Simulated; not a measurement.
# Structures of MgZnO₂: which is lowest?

Plane-wave DFT with scalar-relativistic PAW potentials, cutoff 420 eV, Γ-centred meshes chosen by cell and gap, Gaussian smearing with energies taken to zero width. Every cell was relaxed (cell and atoms) in a run of its own, within the symmetry of its start. Functional: PBE.

Relaxed structures (starts from databases or built by putting these elements on another compound's sites):
A. R-3m, 4 atoms in the computed cell, a = 3.042 Å, c = 14.805 Å; sites (symmetry × multiplicity) Mg -3m × 3, Zn -3m × 3, O 3m × 6; start: database
B. P3m1, 4 atoms in the computed cell, a = 3.299 Å, c = 5.203 Å; sites (symmetry × multiplicity) Mg 3m. × 1, Zn 3m. × 1, O 3m. × 1 + 3m. × 1; start: database

**Question.** Rank them by energy. Could pressure change the order?

**Answer.**
| structure | group | E − E(lowest) (meV/atom) | V (Å³/atom) | gap on mesh (eV) |
| --- | --- | --- | --- | --- |
| B | P3m1 | 0.0 | 12.26 | 1.73 |
| A | R-3m | 45 | 9.89 | 2.42 |

B is lowest, 45 meV/atom under A. A is denser by 2.37 Å³/atom, so pressure favours it: ΔE/ΔV, with ΔE in eV and 1 eV/Å³ = 160.2 GPa, gives about 3.0 GPa for equal enthalpy if both cells were rigid, a rough figure since the two compress differently. Other structures may lie lower than all of these, and vibrations aren't counted.

Timing: of two timed runs behind this (PBE cell relaxation; inputs of 4 atoms), the shorter took 14 s of wall time and the longer 28 s, on 1 to 4 threads of Arm Neoverse V1 or Arm Neoverse V2. Launch command of the longer: `dft run input.yaml --threads 1 --pin off --max-ram 2560MiB --backend cpu --events-out ev --progress --plain --runs-dir out`. The hosts were shared, and the program was a development build.
